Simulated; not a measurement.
## Yb2CdSb2: relaxation

Run with:

```bash
dft run input.yaml --threads 2 --pin off --max-ram 3584MiB --backend cpu --events-out ev --progress --plain --runs-dir out
```

Input:

```yaml
crystal:
  lattice:
    - [4.677352, 0.0, 0.0]
    - [2.338676, -8.820167, 0.0]
    - [0.0, 0.0, -7.269624]
  atoms:
    - { symbol: Yb, position: [0.30247, 0.39506, 0.47018] }
    - { symbol: Yb, position: [0.69753, 0.60494, 0.97018] }
    - { symbol: Yb, position: [0.47879, 0.04242, 0.77876] }
    - { symbol: Yb, position: [0.52121, 0.95758, 0.27876] }
    - { symbol: Cd, position: [0.09896, 0.80208, 0.60448] }
    - { symbol: Cd, position: [0.90104, 0.19792, 0.10448] }
    - { symbol: Sb, position: [0.06721, 0.86558, 0.0] }
    - { symbol: Sb, position: [0.93279, 0.13442, 0.5] }
    - { symbol: Sb, position: [0.32152, 0.35696, 0.98907] }
    - { symbol: Sb, position: [0.67848, 0.64304, 0.48907] }
kpoints:
  mp_grid: { grid: [4, 4, 3], shift: [0, 0, 0] }
magnetization:
  spin_polarized: false
scf:
  occupations: { method: fermi_dirac }
  lower_state_search: "off"
hamiltonian:
  pseudopotentials: { kind: paw }
  xc: pbe
basis:
  ecutwfc: 420
  fft_grid_basis: typed
relax:
  max_steps: 60
  cell: { p_target: 0.0 }
  f_tol: 0.03
output:
  forces: true
  stress: true
  eigenvalues: true
  populations: true
  elf: true
  write_potential: true
  volumetric_format: npy
  dos:
    e_range: [-12, 8]
    de: 0.05
    projected: { site_lists: { Cd: [Cd], Sb: [Sb], Yb: [Yb] } }
  bader: false
checkpoint:
  read: saved_state
```

Origin of the cell: a database entry, scaled a little.

The smearing width isn't typed, so it takes its default of 0.1 eV.

The saved state is a converged single point of the same cell.

Steps («new basis» is an SCF on plane waves selected anew at the same cell):

```
step  ΔF (meV/atom)  max force component (eV/Å)  P (GPa)  volume (Å³)  SCF iterations   step was
   1            0.0                       0.128    -1.02       299.91               9   accepted
   2           -9.8                       0.060    -0.13       288.52              11   accepted
   3          -10.5                       0.029     0.10       286.36               9   accepted
   4          -10.6                       0.023     0.01       286.68               8   accepted
   5          -10.3                       0.023     0.00       286.68              13  new basis
```

The starting structure.

Space group Cmc2_1 (No. 36); the run's cell has a = 4.677 Å, b = 9.125 Å, c = 7.270 Å, α = 90.00°, β = 90.00°, γ = 75.15°. Shortest distances: Cd–Sb 2.85 Å, Sb–Yb 3.17 Å, Cd–Yb 3.40 Å.

The relaxed structure.

Space group Cmc2_1 (No. 36); the run's cell has a = 4.734 Å, b = 8.933 Å, c = 7.030 Å, α = 90.00°, β = 90.00°, γ = 74.63°. Shortest distances: Cd–Sb 2.87 Å, Sb–Yb 3.14 Å, Cd–Yb 3.39 Å, Yb–Yb 3.57 Å.

```
CELL_PARAMETERS angstrom
4.73424 0.00000 0.00000
2.36712 -8.61401 0.00000
0.00000 0.00000 -7.02972
ATOMIC_POSITIONS crystal
Yb 0.30516 0.38967 0.46859
Yb 0.69484 0.61033 0.96859
Yb 0.48149 0.03703 0.78133
Yb 0.51851 0.96297 0.28133
Cd 0.10193 0.79614 0.60142
Cd 0.89807 0.20386 0.10142
Sb 0.06943 0.86114 0.01061
Sb 0.93057 0.13886 0.51061
Sb 0.31818 0.36364 0.98053
Sb 0.68182 0.63636 0.48053
```

* Free energy lowered by: 10.3 meV/atom
* Volume change: -4.41 %
* Final pressure: 0.00 GPa
* Relaxation steps listed: 5

Caveats: f shells without a U or exact exchange are poorly placed; no spin polarisation, so a magnetic state may lie lower; no spin-orbit coupling, though heavy elements are present; the k mesh is coarse if the cell is a metal; the relaxation held the start's symmetry, so the end may be a saddle point.

The run took 3.1 min on 2 threads of Intel(R) Xeon(R) Platinum 8259CL CPU @ 2.50GHz (Skylake/Cascade Lake), on a shared host, peak memory 1.1 GiB, from a saved density.
